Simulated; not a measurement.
## All-electron card of BaGaSnH

```xyz
4
Lattice="4.6093 0.0000 0.0000 -2.3047 3.9918 0.0000 0.0000 0.0000 5.3981" Properties=species:S:1:pos:R:3 pbc="T T T"
Ba    0.0000    2.6612    5.3973
Ga    0.0000    0.0000    2.2310
Sn    2.3047    1.3306    2.9190
H     0.0000    0.0000    0.4848
```

Atoms are numbered in the order listed.

Conventional cell: a = 4.609 Å, b = 4.609 Å, c = 5.398 Å, α = 90.00°, β = 90.00°, γ = 120.00°. Ba (atom 1) is surrounded by 3 H at 2.71 Å. Ga (atom 2) has 1 H at 1.75 Å as nearest neighbours. Around Sn (atom 3) lie 3 Ga at 2.75 Å. H (atom 4) is surrounded by 1 Ga at 1.75 Å.

Structure from Materials Project entry mp-1018094 (possibly hypothetical), not relaxed further.

No spin–orbit coupling, which matters for the heavy atoms here.

Methods: DFT, r2SCAN, all-electron LAPW, scalar-relativistic; DFT, r2SCAN, PAW with the program's default frozen-core files, scalar-relativistic.

For LAPW: a Γ-centred 9×9×7 k mesh, Fermi–Dirac smearing of 0.05 eV, basis error target 1 meV/atom, no spin polarisation. PAW takes a cutoff of 500 eV at this cell (files made with PBE, cores remade for this functional). The runs share mesh, smearing and spin set-up. Values come from LAPW unless marked.

```
Pressure at this cell                                                                                                  : -11.2 kbar
Band gap                                                                                                               : 0.40 eV, direct at A (0, 0, 0.5) (so small a gap may close at points that the mesh and path miss)
Stress xx, yy, zz (compression positive)                                                                               : -1.29, -1.29, -0.78 GPa
Largest force                                                                                                          : 0.153 eV/Å on H4
Löwdin charges (with 0.26 e of the cell spilling out of the atomic basis, so their sizes and signs hang on that basis) : Ba1 1.79, Ga2 -0.55, Sn3 -0.67, H4 -0.31 e
Bader charges (from the PAW run)                                                                                       : Ba1 +1.33, Ga2 +0.02, Sn3 -0.77, H4 -0.57 e
Volume per atom                                                                                                        : 167.6 bohr³
```

Of two timed runs behind this (inputs of 4 atoms), the shorter took 86 s of wall time and the longer 4.8 min, on one thread (processor not recorded). The program was a development build.
